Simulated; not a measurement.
A plane-wave DFT run (scalar-relativistic PAW potentials unless the input names others): input and command.

```yaml
crystal:
  lattice:
    - [5.7392757543, 0.0, 0.0]
    - [0.0, 3.7013982077, 0.0]
    - [0.0, 0.0, 6.0924994964]
  atoms:
    - { symbol: Ge, position: [0.1848786457, 0.25, 0.5880360915] }
    - { symbol: Ge, position: [0.3151213543, 0.75, 0.0880360915] }
    - { symbol: Ge, position: [0.6848786457, 0.25, 0.9119639085] }
    - { symbol: Ge, position: [0.8151213543, 0.75, 0.4119639085] }
    - { symbol: Pt, position: [1.0011475588, 0.25, 0.1912966571] }
    - { symbol: Pt, position: [0.4988524412, 0.75, 0.6912966571] }
    - { symbol: Pt, position: [0.5011475588, 0.25, 0.3087033429] }
    - { symbol: Pt, position: [-0.0011475588, 0.75, 0.8087033429] }
basis:
  ecutwfc: "400 K"
kpoints:
  mp_grid: { grid: [6, 10, 6] }
hamiltonian:
  xc: pbesol
scf:
  occupations: { method: gaussian, width: 0.1 }
  max_iter: 50
output:
  forces: true
  eigenvalues: true
  stress: true
```

```bash
dft run input.yaml --threads 4 --pin off --max-ram 9216MiB --backend cpu --events-out ev --progress --plain --runs-dir out
```

Question: Will this input run?

Answer: The program refuses it, because of a cutoff in the wrong unit (basis.ecutwfc: 420 → "400 K"). With the sound run's settings it is accepted.

Abridged log:
```
Error: inconsistent input (basis.ecutwfc, kpoints): the smallest per-k basis holds n_pw = 0 plane waves (k-point 1, counted from 0 among those solved) but the deck needs at least 65 band(s) per channel, and no run solves more bands than the smallest per-k basis has plane waves; raise basis.ecutwfc until the smallest per-k basis, which caps the automatic band count, holds at least 65 plane waves
```